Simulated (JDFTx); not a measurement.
# ZrS2 (P-3m1) in JDFTx: further runs

One crystal, ZrS2, is run at these levels: PBEsol, LDA, r2SCAN, LDA+U; tasks: band structure, Wannier functions.

All numbers are computed with JDFTx 1.7.0 (patched build); they aren't measurements. Logs are shortened: lines on timing, memory, paths and dates and some standing lists are left out, and cuts for length are marked. The log counts tension as positive stress, the text compression.

**Measured values to compare with.**

“Stress-Tuned Optical Transitions in Layered 1T-MX2 (M= Hf, Zr, Sn; X= S, Se) Crystals”, 2022, arxiv:2210.12074 quotes, for a bulk crystal of ZrS2: band gap 1.68 eV (indirect).

The results are compared with them further down.

## 1. The crystal as given

Symmetry: P-3m1, No. 164, trigonal system. Conventional cell: a = 3.691 Å, b = 3.691 Å, c = 6.041 Å, α = 90.00°, β = 90.00°, γ = 120.00°. Around Zr (site symmetry -3m) lie 6 S at 2.57 Å. Around S (site symmetry 3m) lie 3 Zr at 2.57 Å.

The cell is a database's computed one.

## 2. Band structure, PBEsol

Contents of bands.in:

```
lattice \
    6.9757020403    -3.4878510202     0.0000000000 \
    0.0000000000     6.0411351761     0.0000000000 \
    0.0000000000     0.0000000000    11.4159810467
coords-type Lattice
ion Zr     0.0000000000     0.0000000000     0.0000000000 1
ion S      0.3333333333     0.6666666667     0.2379099700 1
ion S      0.6666666667     0.3333333333     0.7620900300 1

ion-species pseudo/Zr.upf
ion-species pseudo/S.upf
elec-cutoff 33 264
elec-ex-corr gga-PBEsol
elec-smearing Fermi 0.0018374661
elec-n-bands 18
electronic-minimize nIterations 30 energyDiffThreshold 1e-06
davidson-band-ratio 1.3
forces-output-coords Cartesian
include path.kpoints
symmetries none
fix-electron-density run.$VAR

dump-name bands.$VAR
dump End Ecomponents EigStats BandEigs Kpoints Forces
```

Contents of path.kpoints:

```
kpoint +0.0000000000 +0.0000000000 +0.0000000000 0.020000000000
kpoint +0.0833333333 +0.0000000000 +0.0000000000 0.020000000000
kpoint +0.1666666667 +0.0000000000 +0.0000000000 0.020000000000
kpoint +0.2500000000 +0.0000000000 +0.0000000000 0.020000000000
kpoint +0.3333333333 +0.0000000000 +0.0000000000 0.020000000000
kpoint +0.4166666667 +0.0000000000 +0.0000000000 0.020000000000
kpoint +0.5000000000 +0.0000000000 +0.0000000000 0.020000000000
kpoint +0.4444444444 +0.1111111111 +0.0000000000 0.020000000000
kpoint +0.3888888889 +0.2222222222 +0.0000000000 0.020000000000
kpoint +0.3333333333 +0.3333333333 +0.0000000000 0.020000000000
kpoint +0.2916666667 +0.2916666667 +0.0000000000 0.020000000000
kpoint +0.2500000000 +0.2500000000 +0.0000000000 0.020000000000
kpoint +0.2083333333 +0.2083333333 +0.0000000000 0.020000000000
kpoint +0.1666666667 +0.1666666667 +0.0000000000 0.020000000000
kpoint +0.1250000000 +0.1250000000 +0.0000000000 0.020000000000
kpoint +0.0833333333 +0.0833333333 +0.0000000000 0.020000000000
kpoint +0.0416666667 +0.0416666667 +0.0000000000 0.020000000000
kpoint +0.0000000000 +0.0000000000 +0.0000000000 0.020000000000
kpoint +0.0000000000 +0.0000000000 +0.1666666667 0.020000000000
kpoint +0.0000000000 +0.0000000000 +0.3333333333 0.020000000000
kpoint +0.0000000000 +0.0000000000 +0.5000000000 0.020000000000
kpoint +0.0714285714 +0.0000000000 +0.5000000000 0.020000000000
kpoint +0.1428571429 +0.0000000000 +0.5000000000 0.020000000000
kpoint +0.2142857143 +0.0000000000 +0.5000000000 0.020000000000
kpoint +0.2857142857 +0.0000000000 +0.5000000000 0.020000000000
kpoint +0.3571428571 +0.0000000000 +0.5000000000 0.020000000000
kpoint +0.4285714286 +0.0000000000 +0.5000000000 0.020000000000
kpoint +0.5000000000 +0.0000000000 +0.5000000000 0.020000000000
kpoint +0.4583333333 +0.0833333333 +0.5000000000 0.020000000000
kpoint +0.4166666667 +0.1666666667 +0.5000000000 0.020000000000
kpoint +0.3750000000 +0.2500000000 +0.5000000000 0.020000000000
kpoint +0.3333333333 +0.3333333333 +0.5000000000 0.020000000000
kpoint +0.2962962963 +0.2962962963 +0.5000000000 0.020000000000
kpoint +0.2592592593 +0.2592592593 +0.5000000000 0.020000000000
kpoint +0.2222222222 +0.2222222222 +0.5000000000 0.020000000000
kpoint +0.1851851852 +0.1851851852 +0.5000000000 0.020000000000
kpoint +0.1481481481 +0.1481481481 +0.5000000000 0.020000000000
kpoint +0.1111111111 +0.1111111111 +0.5000000000 0.020000000000
kpoint +0.0740740741 +0.0740740741 +0.5000000000 0.020000000000
kpoint +0.0370370370 +0.0370370370 +0.5000000000 0.020000000000
kpoint +0.0000000000 +0.0000000000 +0.5000000000 0.020000000000
kpoint +0.5000000000 +0.0000000000 +0.5000000000 0.020000000000
kpoint +0.5000000000 +0.0000000000 +0.3333333333 0.020000000000
kpoint +0.5000000000 +0.0000000000 +0.1666666667 0.020000000000
kpoint +0.5000000000 +0.0000000000 +0.0000000000 0.020000000000
kpoint +0.3333333333 +0.3333333333 +0.0000000000 0.020000000000
kpoint +0.3333333333 +0.3333333333 +0.1250000000 0.020000000000
kpoint +0.3333333333 +0.3333333333 +0.2500000000 0.020000000000
kpoint +0.3333333333 +0.3333333333 +0.3750000000 0.020000000000
kpoint +0.3333333333 +0.3333333333 +0.5000000000 0.020000000000
```

Potentials or basis: PseudoDojo-SR-PBEsol-0.4.1-standard with smoothed tails.

The run is started by

```bash
$ jdftx -c 1 -i bands.in -o bands.out
```

The program printed:

```text
*************** JDFTx 1.7.0 (patched build) ***************

Input parsed successfully to the following command list (including defaults):

basis kpoint-dependent
coords-type Lattice
core-overlap-check vector
coulomb-interaction Periodic
davidson-band-ratio 1.3
dump End Forces BandEigs EigStats Ecomponents Kpoints
dump-name bands.$VAR
elec-cutoff 33 264
elec-eigen-algo Davidson
elec-ex-corr gga-PBEsol
elec-n-bands 18 1
elec-smearing Fermi 0.00183747
electronic-minimize  \
	dirUpdateScheme      FletcherReeves \
	linminMethod         DirUpdateRecommended \
	nIterations          30 \
	history              15 \
	knormThreshold       0 \
	maxThreshold         no \
	energyDiffThreshold  1e-06 \
	nEnergyDiff          2 \
	convergeAll          no \
	alphaTstart          1 \
	alphaTmin            1e-10 \
	updateTestStepSize   yes \
	alphaTreduceFactor   0.1 \
	alphaTincreaseFactor 3 \
	nAlphaAdjustMax      3 \
	wolfeEnergy          0.0001 \
	wolfeGradient        0.9 \
	abortOnFailedStep    no \
	fdTest               no
exchange-regularization WignerSeitzTruncated
fix-electron-density run.$VAR
fluid None
fluid-ex-corr lda-TF lda-PZ
fluid-gummel-loop 10 1.000000e-05
fluid-minimize  \
	dirUpdateScheme      PolakRibiere \
	linminMethod         DirUpdateRecommended \
	nIterations          100 \
	history              15 \
	knormThreshold       0 \
	maxThreshold         no \
	energyDiffThreshold  0 \
	nEnergyDiff          2 \
	convergeAll          no \
	alphaTstart          1 \
	alphaTmin            1e-10 \
	updateTestStepSize   yes \
	alphaTreduceFactor   0.1 \
	alphaTincreaseFactor 3 \
	nAlphaAdjustMax      3 \
	wolfeEnergy          0.0001 \
	wolfeGradient        0.9 \
	abortOnFailedStep    no \
	fdTest               no
fluid-solvent H2O 55.338 ScalarEOS \
	epsBulk 78.4 \
	pMol 0.92466 \
	epsInf 1.77 \
	Pvap 1.06736e-10 \
	sigmaBulk 4.62e-05 \
	Rvdw 2.61727 \
	Res 1.42 \
	tauNuc 343133 \
	poleEl 15 7 1
forces-output-coords Cartesian
ion Zr   0.000000000000000   0.000000000000000   0.000000000000000 1
ion S   0.333333333300000   0.666666666700000   0.237909970000000 1
ion S   0.666666666700000   0.333333333300000   0.762090030000000 1
ion-species pseudo/Zr.upf
ion-species pseudo/S.upf
ion-width 0
ionic-minimize  \
	dirUpdateScheme      L-BFGS \
	linminMethod         DirUpdateRecommended \
	nIterations          0 \
	history              15 \
	knormThreshold       0.0001 \
	maxThreshold         no \
	energyDiffThreshold  1e-06 \
	nEnergyDiff          2 \
	convergeAll          no \
	alphaTstart          1 \
	alphaTmin            1e-10 \
	updateTestStepSize   yes \
	alphaTreduceFactor   0.1 \
	alphaTincreaseFactor 3 \
	nAlphaAdjustMax      3 \
	wolfeEnergy          0.0001 \
	wolfeGradient        0.9 \
	abortOnFailedStep    no \
	fdTest               no
kpoint   0.000000000000   0.000000000000   0.000000000000  0.02000000000000
kpoint   0.083333333300   0.000000000000   0.000000000000  0.02000000000000
kpoint   0.166666666700   0.000000000000   0.000000000000  0.02000000000000
kpoint   0.250000000000   0.000000000000   0.000000000000  0.02000000000000
kpoint   0.333333333300   0.000000000000   0.000000000000  0.02000000000000
kpoint   0.416666666700   0.000000000000   0.000000000000  0.02000000000000
kpoint   0.500000000000   0.000000000000   0.000000000000  0.02000000000000
kpoint   0.444444444400   0.111111111100   0.000000000000  0.02000000000000
kpoint   0.388888888900   0.222222222200   0.000000000000  0.02000000000000
kpoint   0.333333333300   0.333333333300   0.000000000000  0.02000000000000
kpoint   0.291666666700   0.291666666700   0.000000000000  0.02000000000000
kpoint   0.250000000000   0.250000000000   0.000000000000  0.02000000000000
kpoint   0.208333333300   0.208333333300   0.000000000000  0.02000000000000
kpoint   0.166666666700   0.166666666700   0.000000000000  0.02000000000000
kpoint   0.125000000000   0.125000000000   0.000000000000  0.02000000000000
kpoint   0.083333333300   0.083333333300   0.000000000000  0.02000000000000
kpoint   0.041666666700   0.041666666700   0.000000000000  0.02000000000000
kpoint   0.000000000000   0.000000000000   0.000000000000  0.02000000000000
kpoint   0.000000000000   0.000000000000   0.166666666700  0.02000000000000
kpoint   0.000000000000   0.000000000000   0.333333333300  0.02000000000000
kpoint   0.000000000000   0.000000000000   0.500000000000  0.02000000000000
kpoint   0.071428571400   0.000000000000   0.500000000000  0.02000000000000
kpoint   0.142857142900   0.000000000000   0.500000000000  0.02000000000000
kpoint   0.214285714300   0.000000000000   0.500000000000  0.02000000000000
kpoint   0.285714285700   0.000000000000   0.500000000000  0.02000000000000
kpoint   0.357142857100   0.000000000000   0.500000000000  0.02000000000000
kpoint   0.428571428600   0.000000000000   0.500000000000  0.02000000000000
kpoint   0.500000000000   0.000000000000   0.500000000000  0.02000000000000
kpoint   0.458333333300   0.083333333300   0.500000000000  0.02000000000000
kpoint   0.416666666700   0.166666666700   0.500000000000  0.02000000000000
kpoint   0.375000000000   0.250000000000   0.500000000000  0.02000000000000
kpoint   0.333333333300   0.333333333300   0.500000000000  0.02000000000000
kpoint   0.296296296300   0.296296296300   0.500000000000  0.02000000000000
kpoint   0.259259259300   0.259259259300   0.500000000000  0.02000000000000
kpoint   0.222222222200   0.222222222200   0.500000000000  0.02000000000000
kpoint   0.185185185200   0.185185185200   0.500000000000  0.02000000000000
kpoint   0.148148148100   0.148148148100   0.500000000000  0.02000000000000
kpoint   0.111111111100   0.111111111100   0.500000000000  0.02000000000000
kpoint   0.074074074100   0.074074074100   0.500000000000  0.02000000000000
kpoint   0.037037037000   0.037037037000   0.500000000000  0.02000000000000
kpoint   0.000000000000   0.000000000000   0.500000000000  0.02000000000000
kpoint   0.500000000000   0.000000000000   0.500000000000  0.02000000000000
kpoint   0.500000000000   0.000000000000   0.333333333300  0.02000000000000
kpoint   0.500000000000   0.000000000000   0.166666666700  0.02000000000000
kpoint   0.500000000000   0.000000000000   0.000000000000  0.02000000000000
kpoint   0.333333333300   0.333333333300   0.000000000000  0.02000000000000
kpoint   0.333333333300   0.333333333300   0.125000000000  0.02000000000000
kpoint   0.333333333300   0.333333333300   0.250000000000  0.02000000000000
kpoint   0.333333333300   0.333333333300   0.375000000000  0.02000000000000
kpoint   0.333333333300   0.333333333300   0.500000000000  0.02000000000000
kpoint-folding 1 1 1
latt-move-scale 1 1 1
latt-scale 1 1 1
lattice  \
	   6.975702040300000   -3.487851020200000    0.000000000000000  \
	   0.000000000000000    6.041135176100000    0.000000000000000  \
	   0.000000000000000    0.000000000000000   11.415981046700001
lattice-minimize  \
	dirUpdateScheme      L-BFGS \
	linminMethod         DirUpdateRecommended \
	nIterations          0 \
	history              15 \
	knormThreshold       0 \
	maxThreshold         no \
	energyDiffThreshold  1e-06 \
	nEnergyDiff          2 \
	convergeAll          no \
	alphaTstart          1 \
	alphaTmin            1e-10 \
	updateTestStepSize   yes \
	alphaTreduceFactor   0.1 \
	alphaTincreaseFactor 3 \
	nAlphaAdjustMax      3 \
	wolfeEnergy          0.0001 \
	wolfeGradient        0.9 \
	abortOnFailedStep    no \
	fdTest               no
lcao-params -1 1e-06 0.00183747
pcm-variant GLSSA13
perturb-minimize  \
	nIterations            0 \
	algorithm              MINRES \
	residualTol            0.0001 \
	residualDiffThreshold  0.0001 \
	CGBypass               no \
	recomputeResidual      no
spintype no-spin
subspace-rotation-factor 1 yes
symmetries none
symmetry-threshold 0.0001

Applied RMS atom displacement 0 bohrs to make symmetries exact.

---------- Initializing the Grid ----------
R =
[       6.9757     -3.48785            0  ]
[            0      6.04114            0  ]
[            0            0       11.416  ]
unit cell volume = 481.083
G =
[   0.900724   0.520033         -0  ]
[          0    1.04007          0  ]
[          0         -0   0.550385  ]
Minimum fftbox size, Smin = [  52  52  84  ]
Chosen fftbox size, S = [  54  54  84  ]

---------- Initializing tighter grid for wavefunction operations ----------
R =
[       6.9757     -3.48785            0  ]
[            0      6.04114            0  ]
[            0            0       11.416  ]
unit cell volume = 481.083
G =
[   0.900724   0.520033         -0  ]
[          0    1.04007          0  ]
[          0         -0   0.550385  ]
Minimum fftbox size, Smin = [  40  40  60  ]
Chosen fftbox size, S = [  40  40  60  ]

---------- Exchange Correlation functional ----------
Initalized PBEsol GGA exchange.
Initalized PBEsol GGA correlation.

---------- Setting up pseudopotentials ----------
Width of ionic core gaussian charges (only for fluid interactions / plotting) set to 0

Reading pseudopotential file 'pseudo/Zr.upf':
  'Zr' pseudopotential, 'PBESOL' functional
  Generated using ONCVPSP code by D. R. Hamann
  12 valence electrons, 4 orbitals, 6 projectors, 1001 radial grid points, with lMax = 2
    4S    l: 0   occupation:  2.0   eigenvalue: -2.001217
    4P    l: 1   occupation:  6.0   eigenvalue: -1.191752
    4D    l: 2   occupation:  2.0   eigenvalue: -0.132729
    5S    l: 0   occupation:  2.0   eigenvalue: -0.164081
  Core radius for overlap checks: 1.48 bohrs.

Reading pseudopotential file 'pseudo/S.upf':
  'S' pseudopotential, 'PBESOL' functional
  Generated using ONCVPSP code by D. R. Hamann
  6 valence electrons, 2 orbitals, 6 projectors, 1001 radial grid points, with lMax = 2
    3S    l: 0   occupation:  2.0   eigenvalue: -0.631879
    3P    l: 1   occupation:  4.0   eigenvalue: -0.256451
  Core radius for overlap checks: 1.58 bohrs.

Initialized 2 species with 3 total atoms.

Folded 50 k-points by 1x1x1 to 50 k-points.

---------- Setting up k-points, bands, fillings ----------
No reducable k-points.
Computing the number of bands and number of electrons
Calculating initial fillings.
nElectrons:  24.000000   nBands: 18   nStates: 50

----- Setting up reduced wavefunction bases (one per k-point) -----
average nbasis = 4353.480 , ideal nbasis = 4355.967

---------- Setting up ewald sum ----------
Optimum gaussian width for ewald sums = 2.602934 bohr.
Real space sum over 1521 unit cells with max indices [  6  6  4  ]
Reciprocal space sum over 2873 terms with max indices [  6  6  8  ]

---------- Allocating electronic variables ----------
Reading n from file 'run.n' ... done
Initializing wave functions:  linear combination of atomic orbitals

----------- Band structure minimization -------------
Minimization will be done independently for each quantum number.

---- Minimization of quantum number:     0  [ +0.0000000 +0.0000000 +0.0000000 ]  0.040000000 ----
BandDavidson: Iter:   0  Eband: -0.032249715244273
BandDavidson: Iter:   1  Eband: -0.038380119979152  dEband: -6.130405e-03
BandDavidson: Iter:   2  Eband: -0.039258978533970  dEband: -8.788586e-04
BandDavidson: Iter:   3  Eband: -0.039442477333213  dEband: -1.834988e-04
[... 867 lines of inner loops ...]
BandDavidson: Iter:  18  Eband: -0.037153159284439  dEband: -1.253757e-06
BandDavidson: Iter:  19  Eband: -0.037153885702477  dEband: -7.264180e-07
BandDavidson: Converged (dEband<1.000000e-06)
	FillingsUpdate:  mu: +0.253751846  nElectrons: 24.000000

Dumping 'bands.eigStats' ...
	eMin: -1.560951 at state 18 ( [ +0.000000 +0.000000 +0.166667 ] spin 0 )
	HOMO: +0.235422 at state 15 ( [ +0.083333 +0.083333 +0.000000 ] spin 0 )
	mu  : +0.253752
	LUMO: +0.270861 at state 41 ( [ +0.500000 +0.000000 +0.500000 ] spin 0 )
	eMax: +0.542622 at state 36 ( [ +0.148148 +0.148148 +0.500000 ] spin 0 )
	HOMO-LUMO gap: +0.035439
	Optical gap  : +0.058064 at state 17 ( [ +0.000000 +0.000000 +0.000000 ] spin 0 )
Done!
[note: mu, HOMO and LUMO in a band run belong to the points of the path alone and aren't those of the crystal]
```

It took 30 s on 1 thread of Intel Xeon 6975P-C (Granite Rapids), shared host; peak memory 0.14 GiB.

What came out:

| Quantity | Value |
| --- | --- |
| Band gap along the path | 0.96 eV, indirect (least direct gap 1.58 eV) |

Levels at the corners of the path, in eV from the valence-band top:
| point | band 9 | band 10 | band 11 | band 12 | band 13 | band 14 | band 15 | band 16 |
| --- | --- | --- | --- | --- | --- | --- | --- | --- |
| Γ | -2.78 | -0.07 | -0.07 | -0.04 | 1.54 | 1.54 | 2.38 | 5.00 |
| M | -2.45 | -2.38 | -1.67 | -1.17 | 1.14 | 3.21 | 3.47 | 5.69 |
| K | -3.30 | -1.99 | -1.99 | -1.43 | 2.14 | 3.15 | 3.15 | 4.97 |
| Γ | -2.78 | -0.07 | -0.07 | -0.04 | 1.54 | 1.54 | 2.38 | 5.00 |
| A | -2.75 | -1.60 | -0.17 | -0.17 | 1.51 | 1.51 | 2.69 | 5.29 |
| L | -2.56 | -2.22 | -0.97 | -0.79 | 0.96 | 3.20 | 3.47 | 5.29 |
| H | -3.07 | -1.87 | -1.75 | -1.75 | 2.24 | 2.89 | 2.89 | 5.50 |
| A | -2.75 | -1.60 | -0.17 | -0.17 | 1.51 | 1.51 | 2.69 | 5.29 |
| L | -2.56 | -2.22 | -0.97 | -0.79 | 0.96 | 3.20 | 3.47 | 5.29 |
| M | -2.45 | -2.38 | -1.67 | -1.17 | 1.14 | 3.21 | 3.47 | 5.69 |
| K | -3.30 | -1.99 | -1.99 | -1.43 | 2.14 | 3.15 | 3.15 | 4.97 |
| H | -3.07 | -1.87 | -1.75 | -1.75 | 2.24 | 2.89 | 2.89 | 5.50 |

(Continued in part 2 of 3.)
